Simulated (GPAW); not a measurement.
SnAs:

```
Sn As
1.0
     0.00000    2.84050    2.84050
     2.84050    0.00000    2.84050
     2.84050    2.84050    0.00000
Sn As
1 1
Direct
  0.00000 0.00000 0.00000
  0.50000 0.50000 0.50000
```

```yaml
Program: GPAW 26.7.0
Task: relaxation of cell and atoms
Functional: BLYP
Dispersion: D3(BJ)
Potentials_or_basis: PAW data sets generated in the run's folder for this functional
Cutoff: 600 eV
Basis: pw
k_mesh: 8 × 8 × 8
Occupations: fermi-dirac, width 0.05 eV
Spin: no spin polarisation
```

At the start: pressure 3.0 GPa; volume 22.92 Å³/atom.

**Question.** How do energy, volume and symmetry change on relaxing?

**Answer.** Over 4 steps the energy falls by 8.8 meV/atom and the volume is 23.88 Å³/atom (+4.2 %); space group Fm-3m (No. 225, to 0.05 Å).

The path:
```
step  energy change (eV)  largest force (eV/Å)  pressure (GPa)  volume (Å³)
   1              0.0000                0.0000            2.99        45.84
   2             -0.0070                0.0000            2.28        46.26
   3             -0.0176                0.0000            0.09        47.69
   4             -0.0176                0.0000            0.00        47.76
```

Final structure:
```
CELL_PARAMETERS angstrom
0.00000 2.87958 2.87958
2.87958 0.00000 2.87958
2.87958 2.87958 0.00000
ATOMIC_POSITIONS crystal
Sn 0.00000 0.00000 0.00000
As 0.50000 0.50000 0.50000
```

Caveat: the real-space grid changes only in steps as the cell moves; pairwise dispersion overbinds metals, which lowers pressure and volume.

Cost: the BLYP+D3(BJ) cell relaxation behind this (2 atoms in its input) took 61 s of wall time on one thread of Arm Neoverse V1. The host was shared with other jobs.
